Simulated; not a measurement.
Input file:

```yaml
crystal:
  lattice:
    - [2.9374834247, 0.0, 0.0]
    - [-1.4687417123, 2.543935269, 0.0]
    - [0.0, 0.0, 2.8849887111]
  atoms:
    - { symbol: Be, position: [0.0, 0.0, 0.0] }
    - { symbol: B, position: [0.33333333, 0.66666667, 0.5] }
    - { symbol: B, position: [0.66666667, 0.33333333, 0.5] }
basis:
  ecutwfc: 420
kpoints:
  mp_grid: { grid: [18, 18, 14] }
hamiltonian:
  xc: lda
scf:
  occupations: { method: gaussian, width: 0.1 }
output:
  forces: true
  stress: true
  eigenvalues: true
  populations: true
```

Run as
```bash
dft run input.yaml --threads 1 --pin off --max-ram 1331MiB --backend cpu --events-out ev --progress --plain --runs-dir out
```

Computed with an electronic-structure code, DFT LDA, scalar-relativistic, plane waves, PAW.

Abridged output:

```
Pseudopotentials: kind: paw
Pseudopotential: Be, paw, valence charge 2, recommended cutoff 420 eV (normal)
Pseudopotential: B, paw, valence charge 3, recommended cutoff 420 eV (normal)
Functional definition: SPW92
Crystal: 3 atoms, lattice volume = 21.559 Å³
Basis set: ecut = 420 eV, 405 PW (Γ)
Bands: 8, of which v1, the nominal top of the filled ones, is band 4 counted from 1 (3 counted from 0)
Symmetry: 24 space group operations
Space group: P6/mmm (ITA 191), of the structure as read, at distance tolerance 2.8e-5 Å
k-points: 296 of 4536
Initial density: superposition of atomic densities (neutral atoms: chi_scale 0, normalization atom), corrected by the library's trained network
Initial wavefunctions: pseudopotential atomic-orbital guess
Functional: x = slater, c = lda
SCF iter   1: F=—  HF=-387.393592 eV  |F-HF|=—  |Δ(HF+E_count)|=         —  Δρ=4.77e-3  dr2=3.62e-3  ethr=1.77e-3  ⟨swp⟩=5.1  Hψ=17729  notcnv=0
SCF iter   2: F=—  HF=-387.392693 eV  |F-HF|=—  |Δ(HF+E_count)|=   9.00e-4  Δρ=2.75e-3  dr2=1.28e-3  ethr=4.52e-5  ⟨swp⟩=1.0  Hψ=4737  notcnv=0
SCF iter   3: F=—  HF=-387.392261 eV  |F-HF|=—  |Δ(HF+E_count)|=   4.32e-4  Δρ=5.07e-4  dr2=8.31e-5  ethr=1.60e-5  ⟨swp⟩=2.1  Hψ=3384  notcnv=0
SCF iter   4: F=—  HF=-387.392231 eV  |F-HF|=—  |Δ(HF+E_count)|=   3.02e-5  Δρ=7.31e-5  dr2=5.23e-7  ethr=1.04e-6  ⟨swp⟩=2.4  Hψ=3455  notcnv=0
SCF iter   5: F=—  HF=-387.392231 eV  |F-HF|=—  |Δ(HF+E_count)|=  2.78e-11  Δρ=2.08e-5  dr2=1.42e-7  ethr=6.54e-9  ⟨swp⟩=2.5  Hψ=3523  notcnv=0
SCF iter   6: F=-387.392231 eV  HF=-387.392231 eV  |F-HF|=2.62e-10  |Δ(HF+E_count)|=   5.19e-8  Δρ=1.03e-6  dr2=3.75e-10  ethr=1.25e-9  ⟨swp⟩=4.6  Hψ=7837  notcnv=0
SCF 1 converged in 6 iterations: F = -387.392231 eV  dr2 = 3.75e-10
SCF converged after 6 iterations
Free energy (F): -387.392231 eV
Harris-Foulkes:  -387.392231 eV  (|F-HF|=2.62e-10)
Internal energy: -387.389796 eV  (E = F + TS)
E sigma→0 (E₀):  -387.391013 eV
Entropy (-TS):   -0.002435 eV (-0.812 meV/atom)
Fermi energy:    9.220921 eV
--- Per-component energies (eV) ---
  E_band       = 27.213540
  E_kinetic    = 119.902893
  E_local      = -41.851742  (includes V_loc(G=0)·N_el)
  E_nonlocal   = 28.367091
  E_hartree    = 13.126587
  E_xc         = -84.183792
  E_vxc        = -97.802272  (∫ρ·V_xc dr)
  E_paw        = -200.124362  (= ΣΔE_a)
  E_vpaw       = -7.655489  (= ΣTr[D̂ρ^β])
  E_aug_tail   = -0.000007  (compensation charges beyond the density's cutoff)
  E_ewald      = -222.748421
  E_core_change = 0.121956  (= ΣΔE_core)
  E_smearing   = -0.002435  (= −TS)
--- Forces (eV/Å), atoms counted from 1 ---
  atom   1  Be     0.00000000     0.00000000     0.00000000
  atom   2  B      0.00000000     0.00000000     0.00000000
  atom   3  B      0.00000000     0.00000000     0.00000000
--- Stress (GPa, compression-positive) ---
      -10.134257       0.000000       0.000000
        0.000000     -10.134257       0.000000
        0.000000       0.000000      -6.705153
  P = ⅓ Tr σ = -8.9912 GPa (-89.912 kbar)
--- Band table (eV; the first three rows and the last of 296) ---
  k-point 0: bands = ["-5.0123", "6.9712", "9.1186", "9.1186", "12.8809", "12.8809", "14.7336", "18.7024"]
  k-point 1: bands = ["-4.9463", "6.4932", "9.1542", "9.1542", "12.9659", "12.9659", "15.3570", "18.6258"]
  k-point 2: bands = ["-4.7499", "5.3771", "9.2561", "9.2561", "13.2205", "13.2205", "16.8895", "18.4310"]
  k-point 295: bands = ["2.3353", "3.0589", "3.0589", "5.5185", "5.5185", "11.1985", "18.9099", "22.8597"]
--- Löwdin populations: 3 sites ---
  site symbol q [e]
     0     Be      0.3110
     1      B      3.7563
     2      B      3.7563
  spilling = 0.022045 (of n_electrons = 8.000000)
```

The calculation finished and met its thresholds.

The LDA single point behind this (3 atoms in its input) took 4.7 s of wall time on one thread (processor not recorded). The program was a development build.
